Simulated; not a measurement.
**EuRhSi3 (I4mm): the equilibrium volume**

Aim: the volume at which the pressure of EuRhSi3 (I4mm) vanishes.

Method: DFT PBE, scalar-relativistic, plane waves, PAW.

1 further run of the same task is left out (it didn't finish).

## Step 1: The system as given

The structure is tetragonal, space group I4mm (No. 107). Conventional cell: a = 4.225 Å, b = 4.225 Å, c = 9.918 Å, α = 90.00°, β = 90.00°, γ = 90.00°. Eu (site symmetry 4mm) has 12 Si at 3.11 to 3.34 Å and 5 Rh at 3.35 to 3.45 Å as nearest neighbours. Rh (site symmetry 4mm) is surrounded by 5 Si at 2.37 to 2.39 Å. Si (site symmetry 4mm) has 1 Rh at 2.39 Å and 4 Si at 2.59 Å and 4 Eu at 3.11 Å as nearest neighbours. Around Si (site symmetry 2mm) lie 2 Rh at 2.37 Å and 2 Si at 2.59 Å and 4 Eu at 3.18 to 3.34 Å.

As a file:

```xyz
5
Lattice="-2.1124 2.1124 4.9589 2.1124 -2.1124 4.9589 2.1124 2.1124 -4.9589" Properties=species:S:1:pos:R:3 pbc="T T T"
Eu    0.0000    0.0000    0.0257
Rh    0.0000    0.0000    6.4926
Si    0.0000    0.0000    4.1066
Si    2.1124    0.0000    2.6118
Si    0.0000    2.1124    2.6118
```

Starting moments: Eu 7.00 μB.

## Step 2: The first run (PBE, 6×6×6 mesh)

The input, input.yaml:

```yaml
crystal:
  lattice:
    - [-2.11240721, 2.11240721, 4.95889802]
    - [2.11240721, -2.11240721, 4.95889802]
    - [2.11240721, 2.11240721, -4.95889802]
  atoms:
    - { symbol: Eu, position: [0.00259522, 0.00259522, 0.0], spin: 7.0 }
    - { symbol: Rh, position: [0.65464475, 0.65464475, 0.0] }
    - { symbol: Si, position: [0.41406473, 0.41406473, 0.0] }
    - { symbol: Si, position: [0.26334815, 0.76334815, 0.5] }
    - { symbol: Si, position: [0.76334815, 0.26334815, 0.5] }
basis:
  ecutwfc: 420
kpoints:
  mp_grid: { grid: [6, 6, 6] }
hamiltonian:
  xc: pbe
scf:
  occupations: { method: gaussian, width: 0.1 }
  lower_state_search: "off"
output:
  forces: true
  stress: true
  eigenvalues: true
  populations: true
  hubbard: { sites: [{ species: Eu, l: f }] }
magnetization:
  spin_polarized: true
```

Run with:

```sh
dft run input.yaml --threads 8 --pin off --max-ram 14336MiB --backend cpu --events-out ev --progress --plain --runs-dir out
```

What it wrote:

```text
Warning: RAYON_NUM_THREADS=8 ignored (pool sized by the plan → 8); use --threads N
Eu: projections on atomic orbitals take those of the free atom [Kr 4d10] 4f7 5s2 5p6 5d0 6s2, of charge +0.00 (hamiltonian.pseudopotentials.projection_atoms); the dataset's partial waves leave at most 1.0e-3 of an orbital's norm unspanned inside its sphere
Engine: dft, aarch64-unknown-linux-gnu
Pseudopotentials: kind: paw
Pseudopotential: Eu, paw, valence charge 17, recommended cutoff 420 eV (normal), Eu.paw
Pseudopotential: Rh, paw, valence charge 17, recommended cutoff 420 eV (normal), Rh.paw
Pseudopotential: Si, paw, valence charge 4, recommended cutoff 420 eV (normal), Si.paw
Functional definition: PBE
  parameter kappa = 0.804
  parameter beta = 0.06672455060314922
  exchange = pbe_x(kappa = kappa, mu = beta*pi^2/3)
  correlation = pbe_c(beta = beta)
Crystal: 5 atoms, lattice volume = 88.512 Å³
Basis set: ecut = 420 eV, 1693 PW (Γ), exchange–correlation on 80×80×80 points (8 copies of the dense FFT grid, shifted against one another)
Bands: 32, of which v1, the nominal top of the filled ones, is band 23 counted from 1 (22 counted from 0)
Symmetry: 8 space group operations
Space group: I4mm (ITA 107), of the structure as read, at distance tolerance 4.5e-5 Å
Magnetic group: BNS 107.227 (UNI 887), of the structure as read, at distance tolerance 4.5e-5 Å
k-points: 30 of 216 (time reversal used)
Non-local potential: Eu, projectors of the file, l = 0: 3, l = 1: 2, l = 2: 2, l = 3: 3
Non-local potential: Rh, projectors of the file, l = 0: 3, l = 1: 2, l = 2: 2, l = 3: 1
Non-local potential: Si, projectors of the file, l = 0: 2, l = 1: 2, l = 2: 2
PAW form: soft (Blöchl's): semilocal exchange-correlation on the pseudo side does not see the compensation charge
PAW one-centre angular grid: Eu, 590 points (default); XC on 64 Gauss nodes
PAW one-centre angular grid: Rh, 590 points (default); XC on 64 Gauss nodes
PAW one-centre angular grid: Si, 110 points (default); XC on 64 Gauss nodes
Initial density: superposition of atomic densities (chi_scale 0.1, normalization cell)
Starting moments: Σ|m| = 7 μB on 1 of 5 sites
Initial wavefunctions: pseudopotential atomic-orbital guess
Functional: x = pbe(κ = 0.804, μ = 0.2195149727645171), c = pbe(β = 0.06672455060314922)
SCF iter   1: F=—  HF=-17078.864426 eV  |F-HF|=—  |Δ(HF+E_count)|=         —  Δρ=2.09e-1 (↑2.09e-1 ↓1.65e-1)  dr2=7.19e0  dr2_m=2.74e1  M=7.064 μB ∫|m|=7.394 μB  β_m=1.00  ethr=3.10e-3  ⟨swp⟩=6.4  Hψ=8441  notcnv=0
preconditioner: auto → Kerker (q_TF=auto, 2.446 Å⁻¹)  [metal: Δε(μ)=0.030 eV  Ē_g=8.433 eV  σ=0.100 eV  W_gap=0.17  n_scr=22 (ndim 8)  ℏωp=23.7 eV  f_vac=0.000  D(μ)=1.77/eV (n_scr^D=10)]
spin=Collinear: Kerker preconditioning applied to the charge; magnetization (m = ρ↑ − ρ↓) channel mixes plain (no charge-response kernel on spin).
SCF iter   2: F=—  HF=-17072.161694 eV  |F-HF|=—  |Δ(HF+E_count)|=    6.70e0  Δρ=3.80e-2 (↑3.80e-2 ↓2.12e-2)  dr2=2.91e0  dr2_m=1.21e-1  M=6.300 μB ∫|m|=6.546 μB  β_m=0.30  ethr=3.10e-3  ⟨swp⟩=3.4  Hψ=4967  notcnv=0  defer=81
SCF iter   3: F=—  HF=-17076.123475 eV  |F-HF|=—  |Δ(HF+E_count)|=    3.96e0  Δρ=5.12e-2 (↑5.12e-2 ↓1.45e-2)  dr2=1.84e0  dr2_m=7.00e-1  M=6.914 μB ∫|m|=7.190 μB  β_m=1.00  ethr=3.10e-3  ⟨swp⟩=2.8  Hψ=3877  notcnv=0  defer=77
SCF iter   4: F=—  HF=-17078.155390 eV  |F-HF|=—  |Δ(HF+E_count)|=    2.03e0  Δρ=1.76e-2 (↑1.76e-2 ↓8.67e-3)  dr2=4.72e-1  dr2_m=3.88e-2  M=6.790 μB ∫|m|=7.002 μB  β_m=1.00  ethr=3.10e-3  ⟨swp⟩=3.0  Hψ=4011  notcnv=0  defer=84
SCF iter   5: F=—  HF=-17079.757962 eV  |F-HF|=—  |Δ(HF+E_count)|=    1.60e0  Δρ=1.16e-1 (↑1.16e-1 ↓8.72e-3)  dr2=1.29e1  dr2_m=2.75e0  M=5.663 μB ∫|m|=5.878 μB  β_m=0.30  ethr=1.03e-3  ⟨swp⟩=3.7  Hψ=4693  notcnv=0  defer=129
SCF iter   6: F=—  HF=-17079.794246 eV  |F-HF|=—  |Δ(HF+E_count)|=   3.63e-2  Δρ=2.35e-2 (↑2.35e-2 ↓1.02e-2)  dr2=1.68e-1  dr2_m=2.27e-1  M=6.754 μB ∫|m|=6.953 μB  β_m=1.00  ethr=1.03e-3  ⟨swp⟩=3.9  Hψ=4850  notcnv=0  defer=82
SCF iter   7: F=—  HF=-17079.984395 eV  |F-HF|=—  |Δ(HF+E_count)|=   1.90e-1  Δρ=7.59e-3 (↑7.59e-3 ↓1.60e-3)  dr2=6.67e-2  dr2_m=9.25e-3  M=6.723 μB ∫|m|=6.931 μB  β_m=1.00  ethr=3.64e-4  ⟨swp⟩=2.2  Hψ=2606  notcnv=0  defer=82
SCF iter   8: F=—  HF=-17080.249430 eV  |F-HF|=—  |Δ(HF+E_count)|=   2.65e-1  Δρ=8.43e-3 (↑8.43e-3 ↓1.29e-3)  dr2=5.53e-2  dr2_m=1.76e-2  M=6.583 μB ∫|m|=6.814 μB  β_m=0.30  ethr=1.45e-4  ⟨swp⟩=2.8  Hψ=3574  notcnv=0  defer=82
Mixer restart at iter 8: flushing history
spin-set hold released at iteration 8 (site moments contracting): the magnetisation degrees of freedom join the quasi-Newton model from the next iteration; the mixer history was flushed
SCF iter   9: F=—  HF=-17080.373868 eV  |F-HF|=—  |Δ(HF+E_count)|=   1.24e-1  Δρ=1.25e-2 (↑1.25e-2 ↓1.68e-3)  dr2=1.71e-1  dr2_m=2.73e-2  M=6.771 μB ∫|m|=6.971 μB  β_m=0.65  ethr=1.20e-4  ⟨swp⟩=2.4  Hψ=3174  notcnv=0  defer=83
SCF iter  10: F=—  HF=-17080.623612 eV  |F-HF|=—  |Δ(HF+E_count)|=   2.50e-1  Δρ=6.07e-2 (↑6.07e-2 ↓4.57e-3)  dr2=3.45e0  dr2_m=7.69e-1  M=6.215 μB ∫|m|=6.358 μB  β_m=0.26  ethr=1.20e-4  ⟨swp⟩=3.2  Hψ=4649  notcnv=0  defer=137  recentre
SCF iter  11: F=—  HF=-17080.453446 eV  |F-HF|=—  |Δ(HF+E_count)|=   1.70e-1  Δρ=2.40e-3 (↑2.40e-3 ↓8.31e-4)  dr2=8.57e-3  dr2_m=7.09e-4  M=6.684 μB ∫|m|=6.893 μB  β_m=0.35  ethr=1.20e-4  ⟨swp⟩=3.4  Hψ=3943  notcnv=0  defer=126
SCF iter  12: F=—  HF=-17080.473163 eV  |F-HF|=—  |Δ(HF+E_count)|=   1.97e-2  Δρ=5.50e-4 (↑4.84e-4 ↓5.50e-4)  dr2=9.46e-5  dr2_m=1.90e-4  M=6.659 μB ∫|m|=6.872 μB  β_m=0.68  ethr=1.86e-5  ⟨swp⟩=2.3  Hψ=3231  notcnv=0  defer=109
SCF iter  13: F=—  HF=-17080.473293 eV  |F-HF|=—  |Δ(HF+E_count)|=   1.30e-4  Δρ=3.70e-4 (↑3.70e-4 ↓1.92e-4)  dr2=2.67e-4  dr2_m=1.65e-5  M=6.660 μB ∫|m|=6.877 μB  β_m=0.68  ethr=2.06e-7  ⟨swp⟩=2.0  Hψ=3001  notcnv=0  defer=105
SCF iter  14: F=—  HF=-17080.473309 eV  |F-HF|=—  |Δ(HF+E_count)|=   1.62e-5  Δρ=5.33e-4 (↑5.33e-4 ↓4.92e-5)  dr2=2.55e-4  dr2_m=5.94e-5  M=6.649 μB ∫|m|=6.870 μB  β_m=0.65  ethr=2.06e-7  ⟨swp⟩=2.0  Hψ=2730  notcnv=0  defer=105
SCF iter  15: F=—  HF=-17080.473310 eV  |F-HF|=—  |Δ(HF+E_count)|=   1.69e-6  Δρ=5.48e-4 (↑5.48e-4 ↓3.85e-5)  dr2=2.92e-4  dr2_m=6.08e-5  M=6.648 μB ∫|m|=6.869 μB  β_m=0.83  ethr=2.06e-7  ⟨swp⟩=1.0  Hψ=1815  notcnv=0  defer=105
SCF iter  16: F=—  HF=-17080.473298 eV  |F-HF|=—  |Δ(HF+E_count)|=   1.28e-5  Δρ=2.36e-4 (↑2.36e-4 ↓1.61e-5)  dr2=5.54e-5  dr2_m=1.13e-5  M=6.651 μB ∫|m|=6.872 μB  β_m=0.49  ethr=2.06e-7  ⟨swp⟩=1.0  Hψ=1815  notcnv=0  defer=105
SCF iter  17: F=—  HF=-17080.473299 eV  |F-HF|=—  |Δ(HF+E_count)|=   1.09e-6  Δρ=7.19e-5 (↑7.19e-5 ↓1.22e-5)  dr2=5.25e-6  dr2_m=1.15e-6  M=6.652 μB ∫|m|=6.873 μB  β_m=0.64  ethr=1.20e-7  ⟨swp⟩=1.0  Hψ=1815  notcnv=0  defer=105
SCF iter  18: F=—  HF=-17080.473298 eV  |F-HF|=—  |Δ(HF+E_count)|=   2.23e-7  Δρ=1.48e-5 (↑1.48e-5 ↓5.10e-6)  dr2=2.05e-7  dr2_m=6.47e-8  M=6.653 μB ∫|m|=6.873 μB  β_m=0.77  ethr=1.14e-8  ⟨swp⟩=1.0  Hψ=1820  notcnv=0  defer=105
SCF iter  19: F=-17080.473298 eV  HF=-17080.473298 eV  |F-HF|=2.59e-9  |Δ(HF+E_count)|=   1.41e-8  Δρ=1.37e-6 (↑1.37e-6 ↓8.05e-7)  dr2=4.98e-9  dr2_m=3.16e-10  M=6.653 μB ∫|m|=6.874 μB  ethr=2.17e-10  ⟨swp⟩=11.1  Hψ=8479  notcnv=0
SCF 1 converged in 19 iterations: F = -17080.473298 eV  dr2 = 4.98e-9
SCF converged after 19 iterations
Magnetization: 6.6534 μB (26.3267 up, 19.6733 down)
Absolute magnetization: 6.8733 μB (∫|ρ↑−ρ↓|, with the PAW one-centre terms)
Spin contamination: 0.1495 ħ² per cell (⟨S²⟩ above its minimum at these occupations)
Per-site moments (μB) at R_I (Å): [(6.596196790888589, 1.2844232921394856), (-0.02539273473389664, 0.9782913730669324), (-0.013642483176937264, 0.9842347224843877), (-0.017164551474575164, 0.9782913730669324), (-0.017164551474574824, 0.9782913730669324)]
Free energy (F): -17080.473298 eV
Harris-Foulkes:  -17080.473298 eV  (|F-HF|=2.59e-9)
Internal energy: -17080.459413 eV  (E = F + TS)
E sigma→0 (E₀):  -17080.466356 eV
Entropy (-TS):   -0.013886 eV (-2.777 meV/atom)
Fermi energy:    12.775332 eV
--- Per-component energies (eV) ---
  E_band       = -140.860258
  E_kinetic    = 1058.126520
  E_local      = -4594.323833  (includes V_loc(G=0)·N_el)
  E_nonlocal   = 888.749681
  E_hartree    = 1813.900580
  E_xc         = -572.169063
  E_vxc        = -631.564100  (∫ρ·V_xc dr)
  E_paw        = -11504.963127  (= ΣΔE_a)
  E_vpaw       = -489.648059  (= ΣTr[D̂ρ^β])
  E_aug_tail   = 0.000938  (compensation charges beyond the density's cutoff)
  E_ewald      = -4169.781108
  E_smearing   = -0.013886  (= −TS)
  E_closure    = -0.000000  (closes the sum)
  Σ components = -17080.473298   (vs F -17080.473298, Δ=0.00e0)
--- Forces (eV/Å), atoms counted from 1 ---
  atom   1  Eu    -0.00000000     0.00000000    -0.11417288
  atom   2  Rh     0.00000000    -0.00000000    -0.04301270
  atom   3  Si    -0.00000000    -0.00000000     0.11672793
  atom   4  Si    -0.00000000    -0.00000000     0.02022670
  atom   5  Si     0.00000000    -0.00000000     0.02022670
  max |Σ_I F_I| component: 4.26e-6 eV/Å
--- Stress (GPa, compression-positive) ---
       -0.552886       0.000000      -0.000000
        0.000000      -0.552886      -0.000000
       -0.000000       0.000000      -0.589629
  P = ⅓ Tr σ = -0.5651 GPa (-5.651 kbar)
--- Band table (eV; the first three rows and the last of 60) ---
  k-point 0 ↑: bands = ["-65.7884", "-33.7303", "-33.7303", "-33.7108", "-28.2505", "-7.0594", "-6.9351", "-6.9351", "1.1598", "6.3928", "6.6682", "7.9578", "7.9578", "9.1643", "9.9845", "10.0018", "10.3536", "11.3098", "11.3098", "12.2310", "12.2310", "12.4098", "12.4098", "12.4530", "12.5296", "12.5529", "13.8004", "13.8068", "13.8068", "14.7047", "16.1094", "17.1943"]
  k-point 1 ↑: bands = ["-65.7884", "-33.7310", "-33.7309", "-33.7106", "-28.2484", "-7.0511", "-6.9745", "-6.9656", "1.6217", "5.8334", "6.3821", "7.6400", "8.3073", "9.4687", "9.7043", "10.1005", "10.4934", "11.2171", "11.7381", "11.8964", "12.2146", "12.3961", "12.4139", "12.4886", "12.5161", "12.5663", "12.6322", "13.2161", "14.6609", "15.7239", "16.0247", "16.9652"]
  k-point 2 ↑: bands = ["-65.7883", "-33.7321", "-33.7321", "-33.7103", "-28.2443", "-7.0440", "-7.0295", "-7.0259", "2.8223", "4.8994", "5.8270", "7.6531", "8.6308", "8.9214", "9.3286", "9.8967", "10.6346", "10.9114", "10.9192", "11.4681", "12.3710", "12.4162", "12.4259", "12.4517", "12.4684", "12.4932", "12.5163", "15.0963", "15.4630", "15.9956", "17.0833", "17.1622"]
  k-point 29 ↓: bands = ["-65.8078", "-33.7471", "-33.7471", "-33.7380", "-25.2815", "-4.9730", "-4.7407", "-4.7407", "1.8951", "5.0887", "6.4084", "8.3443", "8.3443", "8.5010", "10.0587", "10.4926", "10.4926", "10.9263", "12.6581", "14.4959", "14.4959", "14.9567", "15.2802", "16.2268", "16.2642", "16.3998", "16.6499", "16.6499", "16.7306", "16.7306", "17.2588", "17.2836"]
--- Löwdin populations: 5 sites ---
  site symbol       q [e]    m [muB]
     0     Eu     17.1696     6.7851
     1     Rh     16.8399    -0.0284
     2     Si      3.9408    -0.0370
     3     Si      3.8844    -0.0349
     4     Si      3.8844    -0.0349
  spilling = 0.006105 (of n_electrons = 46.000000)
--- Occupation matrices: 1 shell (Löwdin-built; ε = 2.00e-2, provisional) ---
  Eu0 f_4F: site group C4v (4mm)
  Eu0 f_4F up     Tr n = 6.6839  λ = 0.918 0.949 0.949 0.950 0.953 0.983 0.983  [z3 1.00 A1(1.00) | 4× z(x2-y2) 0.25 E(0.50) | 2× xz2 0.47 E(1.00)]
  Eu0 f_4F dn     Tr n = 0.0503  λ = 0.004 0.004 0.007 0.008 0.008 0.009 0.010  [7× z3 0.14 E(0.57)]
  Tr n, λ and their labels are of the run-group-symmetrised matrices; stabiliser: 8 of 16 elements of G0×{1,Θ} (closed), max defect 2.6e-15 at τ = 4.2e-3
```

Run time: 6 s. Hardware: 8 threads of Arm Neoverse V2, shared host; peak memory 0.55 GiB.

Result: volume 17.702 Å³/atom, pressure -0.57 GPa, a metal on this mesh, moments in the atoms' spheres Eu 6.60 μB.

(Part 1 of 2 ends here.)
